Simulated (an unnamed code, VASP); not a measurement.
# Two plane-wave programs on GaSb

```
Ga Sb
1.0
     4.15650    0.00000    0.00000
    -2.07825    3.59964    0.00000
     2.07825   -1.19988    3.59780
Ga Sb
1 1
Direct
  0.99698 0.00302 0.00905
  0.75302 0.24698 0.74095
```

Alike in both runs: functional PBEsol; k mesh 9 × 9 × 9; occupations gaussian, width 0.1 eV; no spin polarisation.

The unnamed code relaxed the structure, and its values are those at the end. VASP's run is a single point on that final structure, the one shown.

|  | VASP | unnamed code |
| --- | --- | --- |
| version | VASP 6.6.1 | unnamed code |
| potentials or method | VASP PAW PBE potentials, release 64 (Ga_d, Sb) | scalar-relativistic, plane waves, PAW |
| plane-wave cutoff (eV) | 520 | 420 |
| valence electrons in the cell | 18 | 28 |

|  | VASP | unnamed code | unnamed code less VASP |
| --- | --- | --- | --- |
| gap on the k mesh at the Fermi level (eV) | 0.10 | 0.10 | +0.002 |
| least direct gap on the mesh (eV) | 0.11 | 0.10 | -0.010 |
| pressure (GPa) | 3.6 | 3.4 | -0.11 |

The two sets of potentials don't hold the same shells in valence.

Caveats: the PAW data sets were made with another functional, which shifts forces and pressure a little (VASP); spin-orbit coupling is left out, which moves the levels of the heavy elements; an odd mesh through Γ misses points on the zone boundary, where band edges often lie.
